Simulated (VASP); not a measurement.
# AgO (F-43m) in VASP: equation of state

How stiff is AgO in PBE, and what volume does it want? The cell is scaled to several volumes.

Everything below comes from runs of VASP 6.6.1. Logs are shortened: lines on timing, memory, paths and dates and some standing lists are left out, and cuts for length are marked.

**1. The structure**

It takes space group F-43m (No. 216, cubic). The conventional cell has a = 4.816 Å, b = 4.816 Å, c = 4.816 Å, α = 90.00°, β = 90.00°, γ = 90.00°. Ag (site symmetry -43m) is surrounded by 4 O at 2.09 Å. O (site symmetry -43m) is surrounded by 4 Ag at 2.09 Å.

**2. Equation of state, PBE, 13.12 Å³/atom (volume scaled by 0.94)**

INCAR reads:

```
PREC = Accurate
ENCUT = 520
EDIFF = 1E-7
ISMEAR = -1
SIGMA = 0.05
LREAL = F
LASPH = T
NELM = 80
ALGO = Normal
ISIF = 2
LWAVE = F
LCHARG = F
GGA = PE
NBANDS = 16
```

KPOINTS reads:

```
Automatic mesh
0
Gamma
  10 10 10
```

POSCAR reads:

```
AgO
1.0
    0.0000000000      2.3588433498      2.3588433498
    2.3588433498      0.0000000000      2.3588433498
    2.3588433498      2.3588433498      0.0000000000
Ag O
1 1
Direct
    0.0000000000      0.0000000000      0.0000000000
    0.7500000000      0.7500000000      0.7500000000
```

Potentials or basis: VASP PAW PBE potentials, release 64 (Ag, O).

On the command line:

```bash
$ cat potpaw_PBE.64/Ag/POTCAR potpaw_PBE.64/O/POTCAR > POTCAR
$ mpirun -np 1 vasp_std > vasp.out
```

OUTCAR:

```text
PREC = Accurate
   ENCUT = 520
   EDIFF = 1E-7
   ISMEAR = -1
   LREAL = F
   LASPH = T
   NELM = 80
   ISIF = 2
   GGA = PE

 ion  position               nearest neighbor table
   1  0.000  0.000  0.000-   2 2.04   2 2.04   2 2.04   2 2.04
   2  0.750  0.750  0.750-   1 2.04   1 2.04   1 2.04   1 2.04

  LATTYP: Found a face centered cubic cell.
 ALAT       =     4.7176866996

  Lattice vectors:

 A1 = (   0.0000000000,   2.3588433498,   2.3588433498)
 A2 = (   2.3588433498,   0.0000000000,   2.3588433498)
 A3 = (   2.3588433498,   2.3588433498,   0.0000000000)

Analysis of symmetry for initial positions (statically):
=====================================================================
 Subroutine PRICEL returns:
 Original cell was already a primitive cell.

 Routine SETGRP: Setting up the symmetry group for a
 face centered cubic supercell.

 Subroutine GETGRP returns: Found 24 space group operations
 (whereof 24 operations were pure point group operations)
 out of a pool of 48 trial point group operations.

The static configuration has the point symmetry T_d .

Analysis of symmetry for dynamics (positions and initial velocities):
=====================================================================
 Subroutine PRICEL returns:
 Original cell was already a primitive cell.

 Routine SETGRP: Setting up the symmetry group for a
 face centered cubic supercell.

 Subroutine GETGRP returns: Found 24 space group operations
 (whereof 24 operations were pure point group operations)
 out of a pool of 48 trial point group operations.

The dynamic configuration has the point symmetry T_d .

 Subroutine INISYM returns: Found 24 space group operations
 (whereof 24 operations are pure point group operations),
 and found     1 'primitive' translations

----------------------------------------------------------------------------------------

                                     Primitive cell

  volume of cell :      26.2499

  direct lattice vectors                    reciprocal lattice vectors
     0.000000000  2.358843350  2.358843350    -0.211968294  0.211968294  0.211968294
     2.358843350  0.000000000  2.358843350     0.211968294 -0.211968294  0.211968294
     2.358843350  2.358843350  0.000000000     0.211968294  0.211968294 -0.211968294

  length of vectors
     3.335908257  3.335908257  3.335908257     0.367139854  0.367139854  0.367139854

  position of ions in fractional coordinates (direct lattice)
     0.000000000  0.000000000  0.000000000
     0.750000000  0.750000000  0.750000000

  ion indices of the primitive-cell ions
   primitive index   ion index
                 1           1
                 2           2

----------------------------------------------------------------------------------------

 KPOINTS: Automatic mesh

Automatic generation of k-mesh.
 Grid dimensions read from file:
 generate k-points for:   10   10   10

 Generating k-lattice:

  Cartesian coordinates                     Fractional coordinates (reciprocal lattice)
    -0.021196829  0.021196829  0.021196829     0.100000000  0.000000000  0.000000000
     0.021196829 -0.021196829  0.021196829     0.000000000  0.100000000  0.000000000
     0.021196829  0.021196829 -0.021196829     0.000000000  0.000000000  0.100000000

  Length of vectors
     0.036713985  0.036713985  0.036713985

  Shift w.r.t. Gamma in fractional coordinates (k-lattice)
     0.000000000  0.000000000  0.000000000

 Subroutine IBZKPT returns following result:
 ===========================================

 Found     47 irreducible k-points:

 Following reciprocal coordinates:
            Coordinates               Weight
  0.000000  0.000000  0.000000      1.000000
  0.100000  0.000000  0.000000      8.000000
  0.200000  0.000000  0.000000      8.000000
  0.300000  0.000000  0.000000      8.000000
  0.400000  0.000000  0.000000      8.000000
  0.500000  0.000000  0.000000      4.000000
[... 39 lines left out ...]
 -0.300000  0.400000  0.200000     24.000000
 -0.300000  0.500000  0.200000     12.000000
   k-points           NKPTS =     47   k-points in BZ     NKDIM =     47   number of bands    NBANDS=     16
   number of dos      NEDOS =    301   number of ions     NIONS =      2
   total plane-waves  NPLWV =  21952
   dimension x,y,z NGX =    28 NGY =   28 NGZ =   28
   dimension x,y,z NGXF=    56 NGYF=   56 NGZF=   56
   ions per type =               1   1
   NGX,Y,Z   is equivalent  to a cutoff of  13.95, 13.95, 13.95 a.u.
   NGXF,Y,Z  is equivalent  to a cutoff of  27.91, 27.91, 27.91 a.u.
 SYSTEM =  unknown system
   PREC   = accura    normal or accurate (medium, high low for compatibility)
   ISTART =      0    job   : 0-new  1-cont  2-samecut
   ICHARG =      2    charge: 1-file 2-atom 10-const
   ISPIN  =      1    spin polarized calculation?
   LNONCOLLINEAR =      F non collinear calculations
   LSORBIT =      F    spin-orbit coupling
   LASPH  =      T    aspherical Exc in radial PAW
[... 107 lines left out ...]
  band No.  band energies     occupation
      1     -12.7295      2.00000
      2      -0.3037      2.00000
      3      -0.3037      2.00000
      4      -0.2084      2.00000
      5       2.4813      2.00000
      6       2.4813      2.00000
[... 8 lines left out ...]
     15      26.6081      0.00000
     16      26.6081      0.00000

 k-point     6 :       0.5000    0.0000    0.0000
  band No.  band energies     occupation
      1     -12.6920      2.00000
      2      -0.2741      2.00000
      3      -0.2741      2.00000
      4       0.0448      2.00000
      5       2.5564      2.00000
      6       2.5564      2.00000
[... 8 lines left out ...]
     15      27.2805      0.00000
     16      27.2805      0.00000

 k-point     7 :       0.1000    0.1000    0.0000
  band No.  band energies     occupation
      1     -13.0489      2.00000
      2      -0.8144      2.00000
      3      -0.6283      2.00000
      4      -0.6283      2.00000
      5       2.2414      2.00000
      6       2.3676      2.00000
[... 8 lines left out ...]
     15      26.9229      0.00000
     16      26.9229      0.00000

 k-point     8 :       0.2000    0.1000    0.0000
  band No.  band energies     occupation
      1     -12.9655      2.00000
      2      -0.8541      2.00000
      3      -0.5078      2.00000
      4      -0.4948      2.00000
      5       2.1686      2.00000
      6       2.3984      2.00000
[... 8 lines left out ...]
     15      26.1930      0.00000
     16      27.0676      0.00000

 k-point     9 :       0.3000    0.1000    0.0000
  band No.  band energies     occupation
      1     -12.8462      2.00000
      2      -0.7442      2.00000
      3      -0.3580      2.00000
      4      -0.3369      2.00000
      5       2.1780      2.00000
      6       2.4523      2.00000
[... 8 lines left out ...]
     15      25.4833      0.00000
     16      26.9591      0.00000
[... 476 lines left out ...]
 k-point    35 :      -0.4000    0.2000    0.1000
  band No.  band energies     occupation
      1     -12.6493      2.00000
      2      -0.3426      2.00000
      3      -0.1112      2.00000
      4       0.3406      2.00000
      5       2.3488      2.00000
      6       2.5677      2.00000
[... 8 lines left out ...]
     15      26.5713      0.00000
     16      28.4957      0.00000

 k-point    36 :       0.4000    0.3000    0.1000
  band No.  band energies     occupation
      1     -12.7265      2.00000
      2      -0.8813      2.00000
      3      -0.0129      2.00000
      4       0.1097      2.00000
      5       2.0112      2.00000
      6       2.6006      2.00000
[... 8 lines left out ...]
     15      27.9315      0.00000
     16      28.6580      0.00000

 k-point    37 :       0.5000    0.3000    0.1000
  band No.  band energies     occupation
      1     -12.6501      2.00000
      2      -0.6706      2.00000
      3       0.0750      2.00000
      4       0.3883      2.00000
      5       2.2027      2.00000
      6       2.5999      2.00000
[... 8 lines left out ...]
     15      27.6922      0.00000
     16      28.6422      0.00000

 k-point    38 :      -0.4000    0.3000    0.1000
  band No.  band energies     occupation
      1     -12.6114      2.00000
      2      -0.4882      2.00000
      3       0.1173      2.00000
      4       0.6817      2.00000
      5       2.1657      2.00000
      6       2.5850      2.00000
[... 8 lines left out ...]
     15      27.2296      0.00000
     16      28.9784      0.00000

 k-point    39 :      -0.3000    0.3000    0.1000
  band No.  band energies     occupation
      1     -12.6234      2.00000
      2      -0.4029      2.00000
      3       0.0068      2.00000
      4       0.5751      2.00000
      5       2.1835      2.00000
      6       2.4279      2.00000
[... 8 lines left out ...]
     15      26.4626      0.00000
     16      29.2875      0.00000

 k-point    40 :      -0.2000    0.3000    0.1000
  band No.  band energies     occupation
      1     -12.6819      2.00000
      2      -0.4563      2.00000
      3      -0.1786      2.00000
      4       0.1650      2.00000
      5       2.1893      2.00000
      6       2.5630      2.00000
[... 8 lines left out ...]
     15      26.1600      0.00000
     16      29.2043      0.00000

 [... further k-points ...]
[... 5 lines left out ...]
  --------------------------------------------------------------------------------------
  -------------------------------------------------------------------------------------
  Total        4.9308247      4.9308247      4.9308247      0.0000000      0.0000000      0.0000000
  in kB      300.9558917    300.9558917    300.9558917      0.0000000      0.0000000      0.0000000
  external PRESSURE =     300.9558917 kB  Pullay stress =       0.0000000 kB

 VOLUME and BASIS-vectors are now :
 -----------------------------------------------------------------------------
  energy-cutoff  :      520.00
  volume of cell :       26.25
      direct lattice vectors                 reciprocal lattice vectors
     0.000000000  2.358843350  2.358843350    -0.211968294  0.211968294  0.211968294
     2.358843350  0.000000000  2.358843350     0.211968294 -0.211968294  0.211968294
     2.358843350  2.358843350  0.000000000     0.211968294  0.211968294 -0.211968294

 POSITION                                       TOTAL-FORCE (eV/Angst)
 -----------------------------------------------------------------------------------
      0.00000      0.00000      0.00000         0.000000      0.000000      0.000000
      3.53827      3.53827      3.53827        -0.000000     -0.000000     -0.000000
 -----------------------------------------------------------------------------------
    total drift:                               -0.000000     -0.000000     -0.000000

  FREE ENERGIE OF THE ION-ELECTRON SYSTEM (eV)
  ---------------------------------------------------
  free  energy   TOTEN  =        -6.8448251661 eV

  energy  without entropy=       -6.8265186056  energy(sigma->0) =       -6.83567189
```

It took 24 s on 1 thread of Intel Xeon Platinum 8488C (Sapphire Rapids), shared host; peak memory 0.16 GiB.

Results:

* Free energy: -6.8448 eV
* Pressure: 30.1 GPa
* Band gap on the k mesh: none (metal or under the smearing width)

Caveat: an odd number of electrons without spin polarisation forces a metal; a magnetic or distorted state may lie lower.

**3. Equation of state, PBE, 13.40 Å³/atom (volume scaled by 0.96)**

INCAR reads:

```
SYSTEM = AgO
  ALGO = Normal
  EDIFF = 1E-7
  ENCUT = 520
  GGA = PE
  ISIF = 2
  ISMEAR = -1
  LASPH = .TRUE.
  LCHARG = .FALSE.
  LREAL = .FALSE.
  LWAVE = .FALSE.
  NBANDS = 16
  NELM = 80
  PREC = Accurate
  SIGMA = 0.05
```

KPOINTS reads:

```
k-points
0
G
  10 10 10
  0 0 0
```

POSCAR reads:

```
AgO
1.0
    0.0000000000      2.3754554700      2.3754554700
    2.3754554700      0.0000000000      2.3754554700
    2.3754554700      2.3754554700      0.0000000000
Ag O
1 1
Direct
    0.0000000000      0.0000000000      0.0000000000
    0.7500000000      0.7500000000      0.7500000000
```

Potentials or basis: VASP PAW PBE potentials, release 64 (Ag, O).

On the command line:

```bash
$ cat potpaw_PBE.64/Ag/POTCAR potpaw_PBE.64/O/POTCAR > POTCAR
$ mpirun -np 1 vasp_std > vasp.out
```

It took 28 s on 1 thread of Intel Xeon Platinum 8488C (Sapphire Rapids), shared host; peak memory 0.16 GiB.

It converged, with:

```yaml
Free_energy: -6.9424 eV
Pressure: 25.6 GPa
Band_gap_on_the_k_mesh: none (metal or under the smearing width)
```

Caveat: an odd number of electrons without spin polarisation forces a metal; a magnetic or distorted state may lie lower.

**4. Equation of state, PBE, 13.68 Å³/atom (volume scaled by 0.98)**

INCAR reads:

```
  ALGO = Normal
  EDIFF = 1E-7
  ENCUT = 520
  GGA = PE
  ISIF = 2
  ISMEAR = -1
  LASPH = T
  LCHARG = F
  LREAL = F
  LWAVE = F
  NBANDS = 16
  NELM = 100
  PREC = Accurate
  SIGMA = 0.05
```

KPOINTS reads:

```
k-points
0
Gamma
  10 10 10
```

POSCAR reads:

```
AgO
1.0
    0.0000000000      2.3918384392      2.3918384392
    2.3918384392      0.0000000000      2.3918384392
    2.3918384392      2.3918384392      0.0000000000
Ag O
1 1
Direct
    0.0000000000      0.0000000000      0.0000000000
    0.7500000000      0.7500000000      0.7500000000
```

On the command line:

```bash
$ cat potpaw_PBE.64/Ag/POTCAR potpaw_PBE.64/O/POTCAR > POTCAR
$ mpirun -np 1 vasp_std > vasp.out
```

It took 35 s on 1 thread of Intel Xeon Platinum 8488C (Sapphire Rapids), shared host; peak memory 0.16 GiB.

Results (log left out):

```
Free energy            : -7.0249 eV
Pressure               : 21.5 GPa
Band gap on the k mesh : none (metal or under the smearing width)
```

Caveat: an odd number of electrons without spin polarisation forces a metal; a magnetic or distorted state may lie lower.

**5. Equation of state, PBE, 14.24 Å³/atom (volume scaled by 1.02)**

INCAR reads:

```
SYSTEM = AgO
PREC     = Accurate       ! precision mode
ENCUT    = 520            ! plane-wave cutoff, eV
EDIFF    = 1E-7           ! SCF threshold, eV
ISMEAR   = -1             ! smearing method
SIGMA    = 0.05           ! smearing width, eV
LREAL    = .FALSE.        ! projectors in reciprocal space
LASPH    = .TRUE.         ! aspherical terms in the spheres
NELM     = 60             ! most SCF steps
ALGO     = Normal         ! electronic algorithm
ISIF     = 2              ! what is computed and relaxed
LWAVE    = .FALSE.        ! write WAVECAR
LCHARG   = .FALSE.        ! write CHGCAR
GGA      = PE             ! functional
NBANDS   = 16             ! bands
```

KPOINTS reads:

```
regular mesh
0
G
  10 10 10
  0 0 0
```

POSCAR reads:

```
AgO
1.0
    0.0000000000      2.4239474846      2.4239474846
    2.4239474846      0.0000000000      2.4239474846
    2.4239474846      2.4239474846      0.0000000000
Ag O
1 1
Direct
    0.0000000000      0.0000000000      0.0000000000
    0.7500000000      0.7500000000      0.7500000000
```

On the command line:

```bash
$ cat potpaw_PBE.64/Ag/POTCAR potpaw_PBE.64/O/POTCAR > POTCAR
$ mpirun -np 1 vasp_std > vasp.out
```

It took 36 s on 1 thread of Intel Xeon Platinum 8488C (Sapphire Rapids), shared host; peak memory 0.16 GiB.

The run converged. Its results:

```yaml
Free_energy: -7.1511 eV
Pressure: 14.6 GPa
Band_gap_on_the_k_mesh: none (metal or under the smearing width)
```

Caveat: an odd number of electrons without spin polarisation forces a metal; a magnetic or distorted state may lie lower.

**6. Equation of state, PBE, 14.52 Å³/atom (volume scaled by 1.04)**

INCAR reads:

```
SYSTEM = AgO
  PREC = Accurate
  ENCUT = 520
  EDIFF = 1E-7
  ISMEAR = -1
  SIGMA = 0.05
  LREAL = .FALSE.
  LASPH = .TRUE.
  NELM = 60
  ALGO = Normal
  ISIF = 2
  LWAVE = .FALSE.
  LCHARG = .FALSE.
  GGA = PE
  NBANDS = 16
```

KPOINTS is that of step 5.

POSCAR reads:

```
AgO
1.0
    0.0000000000      2.4396878444      2.4396878444
    2.4396878444      0.0000000000      2.4396878444
    2.4396878444      2.4396878444      0.0000000000
Ag O
1 1
Direct
    0.0000000000      0.0000000000      0.0000000000
    0.7500000000      0.7500000000      0.7500000000
```

Potentials or basis: VASP PAW PBE potentials, release 64 (Ag, O).

On the command line:

```bash
$ cat potpaw_PBE.64/Ag/POTCAR potpaw_PBE.64/O/POTCAR > POTCAR
$ mpirun -np 1 vasp_std > vasp.out
```

Run time: 25 s. Hardware: 1 thread of Intel Xeon Platinum 8488C (Sapphire Rapids), shared host; peak memory 0.16 GiB.

The run converged. Its results:

| Item | Value |
| --- | --- |
| Free energy | -7.1973 eV |
| Pressure | 11.7 GPa |
| Band gap on the k mesh | none (metal or under the smearing width) |

Caveat: an odd number of electrons without spin polarisation forces a metal; a magnetic or distorted state may lie lower.

**7. Equation of state, PBE, 14.80 Å³/atom (volume scaled by 1.06)**

INCAR reads:

```
SYSTEM = AgO
PREC = Accurate
ENCUT = 520
EDIFF = 1E-7
ISMEAR = -1
SIGMA = 0.05
LREAL = .False.
LASPH = .True.
NELM = 100
ALGO = Normal
ISIF = 2
LWAVE = .False.
LCHARG = .False.
GGA = PE
NBANDS = 16
```

KPOINTS reads:

```
Automatic mesh
0
Gamma
  10 10 10
  0 0 0
```

POSCAR reads:

```
AgO
1.0
    0.0000000000      2.4552276764      2.4552276764
    2.4552276764      0.0000000000      2.4552276764
    2.4552276764      2.4552276764      0.0000000000
Ag O
1 1
Direct
    0.0000000000      0.0000000000      0.0000000000
    0.7500000000      0.7500000000      0.7500000000
```

On the command line:

```bash
$ cat potpaw_PBE.64/Ag/POTCAR potpaw_PBE.64/O/POTCAR > POTCAR
$ mpirun -np 1 vasp_std > vasp.out
```

Run time: 30 s. Hardware: 1 thread of Intel Xeon Platinum 8488C (Sapphire Rapids), shared host; peak memory 0.16 GiB.

The run converged. Its results:

* Free energy: -7.2337 eV
* Pressure: 9.0 GPa
* Band gap on the k mesh: none (metal or under the smearing width)

Caveat: an odd number of electrons without spin polarisation forces a metal; a magnetic or distorted state may lie lower.

**8. Equation of state, PBE**

Potentials or basis: VASP PAW PBE potentials, release 64 (Ag, O).

This step only gathers the single runs of the series.

What came out:

```yaml
Equilibrium_volume: "16.08 Å³/atom (rough: see the caveat)"
Bulk_modulus: 90 GPa (rough)
```

Energy against volume, from the lowest point:
| volume (Å³/atom) | energy (meV/atom) |
| --- | --- |
| 13.125 | 194.46 |
| 13.404 | 145.69 |
| 13.683 | 104.43 |
| 13.963 | 69.87 |
| 14.242 | 41.33 |
| 14.521 | 18.23 |
| 14.800 | 0.00 |

Caveat: the minimum lies near or beyond the end of the volumes run.
